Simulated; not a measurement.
Bands of Ta$_{2}$Be

```
CELL_PARAMETERS angstrom
-3.00945 3.00945 2.45116
3.00945 -3.00945 2.45116
3.00945 3.00945 -2.45116
ATOMIC_POSITIONS crystal
Ta 0.83980 0.66020 0.50000
Ta 0.66020 0.16020 0.82040
Ta 0.33980 0.83980 0.17960
Ta 0.16020 0.33980 0.50000
Be 0.25000 0.25000 0.00000
Be 0.75000 0.75000 0.00000
```

Atom numbers follow the list: Ta1, Ta2, Ta3, Ta4, Be5, Be6.

Conventional cell: a = 6.019 Å, b = 6.019 Å, c = 4.902 Å, α = 90.00°, β = 90.00°, γ = 90.00°. Around Ta (atom 1) lie 4 Be at 2.57 Å and 3 Ta at 2.73 to 2.89 Å. Around Be (atom 5) lie 2 Be at 2.45 Å and 8 Ta at 2.57 Å.

The cell is the one relaxed in the Materials Project (mp-11278), not relaxed further here; entries there can be hypothetical.

No spin–orbit coupling, which matters for the heavy atoms here.

All numbers below come from DFT, PBE, all-electron LAPW, scalar-relativistic.

Settings: a Γ-centred 7×7×7 k mesh, Fermi–Dirac smearing of 0.05 eV, basis error target 1 meV/atom, no spin polarisation.

Points in fractions of the reciprocal vectors of this cell: Γ (0, 0, 0), X (0, 0, 0.5), M (-0.5, 0.5, 0.5), Z (0.416, 0.416, -0.416), Z0 (-0.416, 0.584, 0.416), P (0.25, 0.25, 0.25). The path joins them by straight lines in the order Γ–X–M–Γ–Z–Z0–M–X–P; legs that retrace an earlier one aren't tabulated. Energies are in eV from the Fermi level.

Q: Is there a gap?

A: none: bands cross the Fermi level, a metal.

Q: List the levels between -14 and 8 eV at the symmetry points.

A: 
Γ: -8.22, -3.53, -2.97, -2.15 (×2), -2.14, -1.43 (×2), -1.05, -0.96, -0.66 (×2), 1.17, 1.34, 1.65, 2.21 (×2), 3.71, 4.07 (×2), 5.45, 6.36, 7.25, 7.78 (×2)
X: -5.81, -5.71, -2.74, -2.73, -2.61, -2.53, -1.89, -1.88, -1.76, -0.56, -0.23, -0.20, 1.06, 1.14, 1.52, 2.40, 2.56, 3.18, 4.86, 5.00, 5.65, 6.02, 6.47, 6.72, 6.76, 6.80
M: -4.65, -4.48 (×2), -4.05, -2.32, -1.92, -1.73 (×2), -1.02, -0.64, -0.10, -0.04, 0.55 (×2), 1.39, 1.66, 2.37 (×2), 4.60, 4.68, 4.94 (×2), 5.12 (×2), 5.89, 7.62
Z: -4.85, -4.40 (×2), -4.02, -2.69, -2.01, -1.55 (×2), -0.78, -0.73, -0.04, 0.57, 0.60 (×2), 0.87, 1.88 (×2), 2.43, 3.81, 4.80, 4.91 (×2), 5.47 (×2), 6.28, 7.52
Z0: -4.85, -4.40 (×2), -4.02, -2.69, -2.01, -1.55 (×2), -0.78, -0.73, -0.04, 0.57, 0.60 (×2), 0.87, 1.88 (×2), 2.43, 3.81, 4.80, 4.91 (×2), 5.47 (×2), 6.28, 7.52
P: -5.01 (×2), -4.27 (×2), -1.42 (×2), -1.21 (×2), -1.17 (×2), -0.88 (×2), 0.06 (×2), 2.59 (×2), 3.53 (×2), 3.93 (×2), 4.99 (×2), 5.96 (×2)

Time and hardware: the run behind this (6 atoms in its input) took 4.7 min of wall time on 2 threads of Arm Neoverse V1. Launch command: `dft run input.yaml --threads 2 --pin off --max-ram 6144MiB --backend cpu --events-out ev --progress --plain --runs-dir out`. The host was shared, so the time is rough. The program was a development build.
